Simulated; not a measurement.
# Ir (Iridium): a relaxation

The task, for Ir (Iridium): relax the bulk.

The COD entry's cell or inner coordinates are ideal or old and differ from later refinements, so a difference from it is no clean test against experiment.

Program: an electronic-structure code. Level of theory: DFT r2SCAN, scalar-relativistic, plane waves, PAW. These are calculated values, not measurements.

1 further run of the same task is left out (set aside as unsound or not needed).

### 1 The system as given

Symmetry: Fm-3m, No. 225, cubic system. The conventional cell has a = 3.831 Å, b = 3.831 Å, c = 3.831 Å, α = 90.00°, β = 90.00°, γ = 90.00°. Ir (site symmetry m-3m) has 12 Ir at 2.71 Å as nearest neighbours.

Coordinates:

```
CELL_PARAMETERS angstrom
0.00000 1.91560 1.91560
1.91560 0.00000 1.91560
1.91560 1.91560 0.00000
ATOMIC_POSITIONS crystal
Ir 0.00000 0.00000 0.00000
```

Source of the structure: the Crystallography Open Database.

(A quick probe on a coarse mesh, which set the mesh and smearing, is not shown.)

### 3 Relaxing cell and atoms

Input file input.yaml:

```yaml
crystal:
  lattice:
    - [0.0, 1.9156, 1.9156]
    - [1.9156, 0.0, 1.9156]
    - [1.9156, 1.9156, 0.0]
  atoms:
    - { symbol: Ir, position: [0.0, 0.0, 0.0] }
basis:
  ecutwfc: 500
kpoints:
  mp_grid: { grid: [18, 18, 18] }
hamiltonian:
  xc: r2scan
scf:
  occupations: { method: gaussian, width: 0.1 }
output:
  forces: true
  stress: true
  eigenvalues: true
  write_density: true
  write_potential: true
  elf: true
  volumetric_format: npy
relax:
  adjacent_minimum: "off"
  f_tol: 0.005
  max_steps: 80
  cell: { stress_tol: 0.05 }
```

Run with:

```bash
$ dft run input.yaml --threads 2 --pin off --max-ram 5120MiB --backend cpu --events-out ev --progress --plain --runs-dir out
```

Q: Predict the outcome of this session. Wanted: bulk: relaxed cell; bulk: volume.

The runs gave:

| quantity | value |
| --- | --- |
| bulk: relaxed cell (conventional) | a = 3.844 Å, b = 3.844 Å, c = 3.844 Å, α = 90.00°, β = 90.00°, γ = 90.00° |
| bulk: space group (0.01 Å) | Fm-3m (No. 225) |
| bulk: volume | 14.20 Å³/atom |

In words: The bulk cell grew by 1.0 % in volume on relaxing. Against the measured lattice constant a of Ir, 3.837 Å (powder; “Phase stability and electronic structure of iridium metal at the megabar range”, 2019, pmc:6586894), the calculated 3.844 Å is off by +0.2 %. 2 values of this kind are on record in papers (3.837 to 3.838 Å); this one was drawn at random among those near their median, those with a stated uncertainty first. That is the cell relaxed with r2SCAN, without thermal expansion or zero-point motion. Spin-orbit coupling is left out for Ir.

**Sources of the measured values.**

Iridium (fcc metal, Fm-3m): electronic spectra and dielectric response

Iridium is a face-centred cubic metal held together largely by a broad, partly filled 5d band that crosses the Fermi level, so its low-energy optical response joins free-carrier and interband parts. Reflectivity of a sputtered polycrystalline film on oxidised silicon at room temperature, analysed by Kramers–Kronig transformation and Drude–Lorentz fitting, gives a bound-charge dielectric constant at zero frequency of 48 ± 10 [3]. This excludes the Drude term and corresponds to the interband part of a calculated response. Because the crystal is cubic, the film gives the same optical information as a single crystal [3]. The interband absorption peaks include those at 1.0, 1.9, 3.1 and 4.2 eV; they are assigned to transitions from occupied to empty 5d bands with the help of a calculated density of states [3].

Valence-band photoemission on iridium powder places the d-band centre at −3.99 eV relative to the Fermi level [4]. The spectrum samples occupied states only, so a centre taken over the whole d band would lie higher.

The empty 5d states appear at the L₃ edge. The fitted white-line maximum of a powder at room temperature is at 11218.1 ± 0.1 eV [1], while the first derivative for a metal foil gives a threshold of 11215.8 eV [2]. The two mark different points of the edge and need not coincide.

For the metallic component of the 4f₇/₂ and 4f₅/₂ core levels, photoemission gives about 61.0 and 64.0 eV in an anodised Ir(Ni) film on glassy carbon [5], and 60.8 and 63.8 eV in a partly oxidised film grown by atomic layer deposition on NiO/Ni/ZrO₂/n-Si [6]. The spin-orbit splitting is 3.0 eV in both.

Sources

[1] "Spin-Orbit Coupling in Iridium-Based 5d Compounds Probed by X-ray Absorption Spectroscopy" (2012, arXiv:1205.6540)
[2] "Iridium Single Atoms to Nanoparticles: Nurturing the Local Synergy with Cobalt‐Oxide Supported Palladium Nanoparticles for Oxygen Reduction Reaction" (2024, doi:10.1002/advs.202404076)
[3] "Dielectric constants of Ir, Ru, Pt, and IrO2: Contributions from bound charges" (2006, arXiv:cond-mat/0607027)
[4] "Sub-10-nm-sized Au@AuxIr1−x metal-core/alloy-shell nanoparticles as highly durable catalysts for acidic water splitting" (2024, doi:10.1093/nsr/nwae056)
[5] "Oxygen Evolution Reaction at IrO2/Ir(Ni) Film Electrodes Prepared by Galvanic Replacement and Anodization: Effect of Precursor Ni Film Thickness" (2019, doi:10.3390/molecules24112095)
[6] "Atomically dispersed iridium catalysts on silicon photoanode for efficient photoelectrochemical water splitting" (2023, doi:10.1038/s41467-023-36335-0)

“Phase stability and electronic structure of iridium metal at the megabar range”, 2019, pmc:6586894 reports, for a powder of Ir: lattice constant a 3.837 ± 0.001 Å.

Timing: one of the runs behind this, the r2SCAN relaxation (4 atoms in its input), took 55 s on 2 threads of Intel Xeon Platinum 8488C (Sapphire Rapids), with a peak memory of 0.77 GiB. The host was shared with other jobs. The program was a development build.
